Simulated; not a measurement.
This run on PrAg needs a look.

File input.yaml:

```yaml
crystal:
  lattice:
    - [3.78, 0.0, 0.0]
    - [0.0, 3.78, 0.0]
    - [0.0, 0.0, 3.78]
  atoms:
    - { symbol: Pr, position: [0.5, 0.5, 0.5], spin: 2.0 }
    - { symbol: Ag, position: [0.0, 0.0, 0.0] }
hamiltonian:
  xc: pbe
  pseudopotentials: { kind: paw }
magnetization:
  spin_polarized: true
kpoints:
  mp_grid: { grid: [7, 7, 7] }
scf:
  occupations: { method: fermi_dirac, width: 0.05 }
  max_iter: 75
output:
  forces: true
  stress: true
  eigenvalues: true
relax:
  f_tol: 0.01
  max_steps: 40
  cell: { stress_tol: 0.05 }
accuracy: [1, 2]
```

Potentials or basis: built-in PAW.

The run is started by

```console
$ dft run input.yaml --threads 2 --pin off --max-ram 5632MiB --backend cpu --events-out ev --progress --plain --runs-dir out
```

Output:

```text
Error: YAML parse error: error: line 27 column 11: expected string scalar
  --> <input>:27:11
   |
25 |   max_steps: 40
26 |   cell: { stress_tol: 0.05 }
27 | accuracy: [1, 2]
   |           ^ expected string scalar
```

Q: How did it end, and where is the flaw?

A: The program refused the input. The input holds a flaw that was put in on purpose: a value of the wrong type (accuracy = [1, 2]).

Timing: the PBE cell relaxation behind this (2 atoms in its input) lasted 0.02 s of wall time on 2 threads of Arm Neoverse V1. The host was shared, so the time is rough. The program was a development build.
